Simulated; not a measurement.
Molecular dynamics on a 2×2×2 supercell (16 atoms) of HBr (Fm-3m), relaxed with r2SCAN+rVV10. Forces come from r2SCAN in a plane-wave code: a Langevin thermostat at fixed volume, 100 K, steps of 1 fs. Computed, non-magnetic; the trajectory is short and the cell small, so nothing here is a converged average.

```yaml
crystal:
  lattice:
    - [0.0, 4.8199797048, 4.8199797048]
    - [4.8199797048, 0.0, 4.8199797048]
    - [4.8199797048, 4.8199797048, 0.0]
  atoms:
    - { symbol: H, position: [0.0, 0.0, 0.0] }
    - { symbol: Br, position: [0.25, 0.25, 0.25] }
    - { symbol: H, position: [0.0, 0.0, 0.5] }
    - { symbol: Br, position: [0.25, 0.25, 0.75] }
    - { symbol: H, position: [0.0, 0.5, 0.0] }
    - { symbol: Br, position: [0.25, 0.75, 0.25] }
    - { symbol: H, position: [0.0, 0.5, 0.5] }
    - { symbol: Br, position: [0.25, 0.75, 0.75] }
    - { symbol: H, position: [0.5, 0.0, 0.0] }
    - { symbol: Br, position: [0.75, 0.25, 0.25] }
    - { symbol: H, position: [0.5, 0.0, 0.5] }
    - { symbol: Br, position: [0.75, 0.25, 0.75] }
    - { symbol: H, position: [0.5, 0.5, 0.0] }
    - { symbol: Br, position: [0.75, 0.75, 0.25] }
    - { symbol: H, position: [0.5, 0.5, 0.5] }
    - { symbol: Br, position: [0.75, 0.75, 0.75] }
kpoints:
  mp_grid: { grid: [2, 2, 2] }
hamiltonian:
  xc: r2scan
scf:
  occupations: { method: fermi_dirac, width: 0.02 }
md:
  ensemble: nvt_langevin
  temperature: 100
  timestep: 1.0
  n_steps: 30
  initial_velocities: maxwell_boltzmann
  seed: 2731
```

Run as `dft run input.yaml --threads 4 --pin off --max-ram 3686MiB --backend cpu --events-out ev --progress --plain --runs-dir out`.

Question: What wall time did it need on 4 threads of Arm Neoverse V2, on a shared host, load about 0.5 per core, and what peak of host memory did it reach?

Answer: About 2.3 min, with a peak of 1.1 GiB.

```csv
step,t (fs),T (K),free energy F from step 0 (meV/atom),kinetic energy (meV/atom),largest force (eV/Å)
0,0,94,0.0,12.1,0.00
1,1,97,-0.2,12.5,0.09
2,2,104,-0.9,13.4,0.18
3,3,115,-2.2,14.8,0.29
4,4,129,-4.3,16.6,0.41
5,5,153,-7.7,19.7,0.54
6,6,190,-12.8,24.5,0.69
7,7,241,-20.3,31.1,0.84
8,8,329,-31.6,42.5,1.00
9,9,450,-48.3,58.2,1.19
10,10,618,-72.1,79.9,1.42
11,11,876,-105.7,113.3,1.66
12,12,1209,-151.7,156.2,1.91
13,13,1667,-212.4,215.4,2.14
14,14,2215,-288.5,286.3,2.30
15,15,2834,-374.6,366.3,2.54
16,16,3364,-452.3,434.8,2.82
17,17,3551,-490.1,459.0,6.88
18,18,3394,-479.7,438.8,9.92
19,19,3212,-461.5,415.2,13.13
20,20,3345,-490.2,432.4,13.23
21,21,3659,-541.4,472.9,8.73
22,22,3935,-588.4,508.7,8.54
23,23,4237,-645.8,547.7,5.10
24,24,4260,-664.9,550.7,3.67
25,25,3985,-638.0,515.2,9.13
26,26,3959,-635.5,511.7,10.83
27,27,4085,-671.6,528.0,6.31
28,28,3856,-649.2,498.5,13.43
29,29,3767,-646.7,487.0,15.45
30,30,4014,-699.9,518.8,7.49
```

The temperature goes from 94 K to 4014 K in 30 fs. The free energy ends below that of the starting lattice, which is therefore no minimum: the cell is distorting and heats up. By the last step the atoms have moved 1.35 Å in the root mean square, the drift of the whole cell taken out, 2.71 Å at most.

Positions (Å) and forces (eV/Å) at step 30:
```
H   -0.432  -1.133  -1.852    -0.856  -2.810   1.543
Br   2.377   2.391   2.406    -0.315  -0.097  -1.040
H    3.425   1.407   0.184     0.868   0.137  -0.476
Br   4.826   4.802   2.353    -1.426   6.438  -1.221
H    1.822   2.196   0.833    -0.806   0.632   1.757
Br   4.803   2.402   4.796     0.482   0.127   0.340
H    5.144   3.620   2.674     1.595  -5.466   1.890
Br   7.218   4.828   4.839     3.216  -6.752   0.475
H    1.171   0.900   3.368    -0.501  -0.665  -1.538
Br   2.398   4.843   4.843     1.247  -0.203   0.007
H    1.132   6.660   2.471     0.777   0.292   0.181
Br   4.830   7.264   4.841    -1.257  -0.581   0.392
H    1.874   1.127   4.740    -2.784   6.767   0.086
Br   4.829   4.818   7.275     0.979   2.787  -1.710
H    3.745   4.162   5.299    -0.669  -0.255  -0.536
Br   7.292   7.221   7.218    -0.549  -0.350  -0.149
```
